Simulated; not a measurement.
AgRhO2 (R-3m) from a database of computed structures, relaxed with r2SCAN, was run under altered settings. All numbers are computed, without spin polarisation but where a row says otherwise.

```
Ag Rh O
1.0
     1.53724    0.88752    6.22876
    -1.53724    0.88752    6.22876
     0.00000   -1.77505    6.22876
Ag Rh O
1 1 2
Direct
  0.00000 0.00000 0.00000
  0.50000 0.50000 0.50000
  0.88742 0.88742 0.88742
  0.11258 0.11258 0.11258
```

The base run's other keys:
```yaml
kpoints:
  mp_grid: { grid: [4, 4, 4] }
hamiltonian:
  xc: hse06
scf:
  occupations: { method: fixed }
  n_extra_bands: 5
```

It takes 19 iterations with 981 plane waves at 420 eV and 13 k points, and leaves a mean stress of -1.38 GPa. The gap over this mesh is 2.451 eV. It ran on 4 threads of Intel(R) Xeon(R) Processor @ 2.50GHz (Skylake/Cascade Lake), with other jobs on the host.

Outcomes, with energy and stress as changes against the base:
```
                                    setting    outcome  ΔF (meV/atom)  Δ mean stress (GPa)  gap on the mesh (eV)  iterations  wall time
                  scf.exx.ecutfock_ratio: 1  converged            +96                  0.0                 2.450          20       22 s
  PBE hybrid, exx coeff 0.05, omega 0.5 1/Å  converged              –                 +5.0                 0.990          15       23 s
PBE hybrid, exx coeff 1.0, omega 0.2078 1/Å  converged              –                -12.6                 8.076          28       30 s
                 scf.occupations: cold 0.05  converged            0.0                  0.0                 2.451          20       26 s
```
A dash marks a value that wasn't obtained or can't be compared. Stress is positive in compression. The base took 27 s.

- scf.exx.ecutfock_ratio: 1. The free energy moves by +96 meV an atom, the mean stress by 0.0 GPa and the gap on the mesh by -0.001 eV (to 2.450). 
- PBE hybrid, exx coeff 0.05, omega 0.5 1/Å. That is 5 % exact exchange, screened with ω = 0.5 1/Å, against HSE06's 25 % screened at 0.208 1/Å. The mean stress moves by +5.0 GPa and the gap on the mesh by -1.460 eV (to 0.990). Totals of different functionals aren't comparable.
- PBE hybrid, exx coeff 1.0, omega 0.2078 1/Å. That is 100 % exact exchange, screened with ω = 0.2078 1/Å, against HSE06's 25 % screened at 0.208 1/Å. The mean stress moves by -12.6 GPa and the gap on the mesh by +5.625 eV (to 8.076). Totals of different functionals aren't comparable. The program warns that on this mesh the truncation of the exchange isn't bounded, so part of the change can be an error of the mesh.

Within 1 meV an atom, 0.1 GPa and 0.005 eV of the base stay: scf.occupations: cold 0.05.

Spin-orbit coupling is left out.

The stress of a hybrid is loosely converged in these runs.

The meshes of the hybrids are coarse, so their gaps aren't converged to the digits shown.
